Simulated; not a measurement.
Crystal: InCo3N.

```
In Co N
1.0
     3.82710    0.00000    0.00000
     0.00000    3.82710    0.00000
     0.00000    0.00000    3.82710
In Co N
1 3 1
Direct
  0.00000 0.00000 0.00000
  0.00000 0.50000 0.50000
  0.50000 0.00000 0.50000
  0.50000 0.50000 0.00000
  0.50000 0.50000 0.50000
```

The cell comes from a database or a generator and needn't be the stable form of this composition.

Base run:

| Item | Value |
| --- | --- |
| Program | unnamed code |
| Functional | LDA |
| Potentials or basis | built-in PAW |
| Cutoff | 420 eV |
| Density cutoff | 1680 eV |
| k mesh | 5 × 5 × 5 |
| Occupations | fermi-dirac, width 0.05 eV |
| Spin | collinear spin, ferromagnetic start |
| Starting moments | [0.0, 2.0, 2.0, 2.0, 0.0] μB |

Its results: band gap on the k mesh none (metal or under the smearing width); pressure -13.4 GPa; net moment 2.31 μB per cell; site moments In -0.03; Co +0.73; N +0.08 μB.

After a change of settings the same cell gave: band gap on the k mesh none (metal or under the smearing width); pressure -12.9 GPa; net moment 2.58 μB per cell; site moments In -0.03; Co +0.82; N +0.08 μB. Which change was it?
A. functional from LDA to BLYP
B. functional from LDA to r2SCAN; cutoff from 420 eV to 500 eV; density cutoff from 1680 eV to 2000 eV; k mesh from 5 × 5 × 5 to 7 × 7 × 7
C. functional from LDA to r2SCAN; cutoff from 420 eV to 500 eV; density cutoff from 1680 eV to 2000 eV
D. k mesh from 5 × 5 × 5 to 7 × 7 × 7; occupations from fermi-dirac, width 0.05 eV to gaussian, width 0.01 eV

D.

Caveats: the PAW data sets come from PBE, with cores solved anew for the run's functional, which leaves a small shift of forces and pressure.

Not every run made on this cell is shown here.

Timing: 6 timed runs behind this (inputs of 5 atoms) took 8.7 to 37 s of wall time each (median 13 s), on 1 to 2 threads of Arm Neoverse V1 or Intel Xeon at 2.3 GHz. Among them: BLYP band structure, 11 s on 2 threads; LDA band structure, 15 s on 2 threads; r2SCAN band structure (2 runs), 28 to 37 s each on 2 threads. The times give a sense of scale, and aren't a controlled comparison. The hosts were shared with other jobs. The program was a development build.
